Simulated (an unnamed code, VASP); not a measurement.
Given: the input of a run of the unnamed code on BaO2.

input.yaml

```yaml
crystal:
  lattice:
    - [-1.8880425686, 1.8880425686, 3.3665523347]
    - [1.8880425686, -1.8880425686, 3.3665523347]
    - [1.8880425686, 1.8880425686, -3.3665523347]
  atoms:
    - { symbol: Ba, position: [0.0, 0.0, 0.0] }
    - { symbol: O, position: [0.6093, 0.6093, 0.0] }
    - { symbol: O, position: [0.3907, 0.3907, 0.0] }
hamiltonian:
  xc: pbe
  pseudopotentials: { kind: paw }
kpoints:
  mp_grid: { grid: [10, 10, 10] }
scf:
  occupations: { method: fermi_dirac, width: 0.05 }
output:
  forces: true
  stress: true
  eigenvalues: true
```

Potentials or basis: unnamed-code PAW.

Launch:

```sh
$ dft run input.yaml --threads 2 --pin off --max-ram 5120MiB --backend cpu --events-out ev --progress --plain --runs-dir out
```

Translate it to VASP 6.6.1. Potentials there: VASP PAW PBE potentials, release 64 (Ba_sv, O).

As run (the cutoff follows the program's own potentials):

INCAR

```
  ALGO = Normal
  EDIFF = 1E-7
  ENCUT = 520
  GGA = PE
  ISIF = 2
  ISMEAR = -1
  LASPH = T
  LCHARG = F
  LREAL = F
  LWAVE = F
  NBANDS = 18
  NELM = 100
  PREC = Accurate
  SIGMA = 0.05
```

File KPOINTS:

```
k-points
0
Gamma
  10 10 10
```

Contents of POSCAR:

```
BaO2
1.0
   -1.8880425686      1.8880425686      3.3665523347
    1.8880425686     -1.8880425686      3.3665523347
    1.8880425686      1.8880425686     -3.3665523347
Ba O
1 2
Direct
    0.0000000000      0.0000000000      0.0000000000
    0.6093000000      0.6093000000      0.0000000000
    0.3907000000      0.3907000000      0.0000000000
```

Potentials or basis: VASP PAW PBE potentials, release 64 (Ba_sv, O).

Launch:

```bash
$ cat potpaw_PBE.64/Ba_sv/POTCAR potpaw_PBE.64/O/POTCAR > POTCAR
$ mpirun -np 1 vasp_std > vasp.out
```

Both were run:

|  | VASP | unnamed code | unnamed code less VASP |
| --- | --- | --- | --- |
| gap on the k mesh at the Fermi level (eV) | 2.12 | 2.23 | +0.112 |
| least direct gap on the mesh (eV) | 2.12 | 2.23 | +0.112 |
| pressure (GPa) | 7.3 | 4.9 | -2.40 |
| largest component of the traceless stress (GPa) | 1.87 | 1.23 | -0.645 |
| rms of the force components (eV/Å) | 0.225 | 0.119 | -0.1059 |

Atom by atom the forces differ by 0.106 eV/Å (rms over components).

Caveats: spin-orbit coupling is left out, which moves the levels of the heavy elements; the pressure holds a Pulay correction of +0.5 GPa for the finite cutoff (unnamed code). A k mesh can miss the band edges.

Time and hardware:

- unnamed code: 2.5 s of wall time on 2 threads of an Arm Neoverse V1, started by `dft run input.yaml --threads 2 --pin off --max-ram 5120MiB --backend cpu --events-out ev --progress --plain --runs-dir out`.

Each time is that of a single run on a host shared with other jobs, which can slow it. A time includes anything else that the run computed. The unnamed code was a development build. These times show the scale of the cost.
